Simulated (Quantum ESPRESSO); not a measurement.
Input of a Quantum ESPRESSO 7.5 run:

File run.py:

```python
import numpy as np
from ase.calculators.espresso import Espresso, EspressoProfile
from ase.io import read

atoms = read('NbRu3.cif')

input_data = {
    'control': {'calculation': 'scf', 'prefix': 'pwscf', 'outdir': './tmp', 'tprnfor': True, 'tstress': True, 'disk_io': 'nowf'},
    'system': {'ecutwfc': 60.0, 'ecutrho': 440.0, 'nbnd': 41, 'occupations': 'smearing', 'smearing': 'fd', 'degauss': 0.00367493},
    'electrons': {'conv_thr': 8e-10, 'electron_maxstep': 120, 'mixing_beta': 0.5},
}
pseudopotentials = {'Nb': 'Nb.pbe-spn-kjpaw_psl.0.3.0.UPF', 'Ru': 'Ru_ONCV_PBE-1.0.oncvpsp.upf'}
profile = EspressoProfile(command='pw.x', pseudo_dir='pseudo')
dft = Espresso(profile=profile, input_data=input_data, pseudopotentials=pseudopotentials, kpts=(7, 7, 7), koffset=(0, 0, 0))
atoms.calc = dft

print(f'energy {atoms.get_potential_energy():.8f} eV')
print('forces (eV/A)')
print(np.round(atoms.get_forces(), 6))
print('stress (eV/A^3, Voigt)')
print(np.round(atoms.get_stress(), 8))
print(f'Fermi level {dft.get_fermi_level():.4f} eV')
```

File NbRu3.cif:

```cif
data_NbRu3
_cell_length_a 3.88511099
_cell_length_b 3.88511099
_cell_length_c 3.88511099
_cell_angle_alpha 90.00000000
_cell_angle_beta 90.00000000
_cell_angle_gamma 90.00000000
_space_group_name_H-M_alt 'P1'
_space_group_name_Hall 'P 1'
_space_group_IT_number 1
loop_
_space_group_symop_operation_xyz
'x,y,z'
loop_
_atom_site_label
_atom_site_type_symbol
_atom_site_symmetry_multiplicity
_atom_site_Wyckoff_symbol
_atom_site_fract_x
_atom_site_fract_y
_atom_site_fract_z
_atom_site_occupancy
Ru1 Ru 1 a 0.5000000000 0.0000000000 0.5000000000 1
Ru2 Ru 1 a 0.5000000000 0.5000000000 0.0000000000 1
Ru3 Ru 1 a 0.0000000000 0.5000000000 0.5000000000 1
Nb1 Nb 1 a 0.0000000000 0.0000000000 0.0000000000 1
```

Potentials or basis: SSSP 1.3 efficiency PBE.

Launch:

```sh
$ OMP_NUM_THREADS=1 python run.py
```

Q: Estimate the pressure.

A: 1.7 GPa.

Q: Predict the band gap on the k mesh.

A: None (metal or under the smearing width).

Timing: the PBE single point behind this (4 atoms in its input) took 45 s (wall time) on one thread of Arm Neoverse V2. The host was shared with other jobs, which can slow a run.
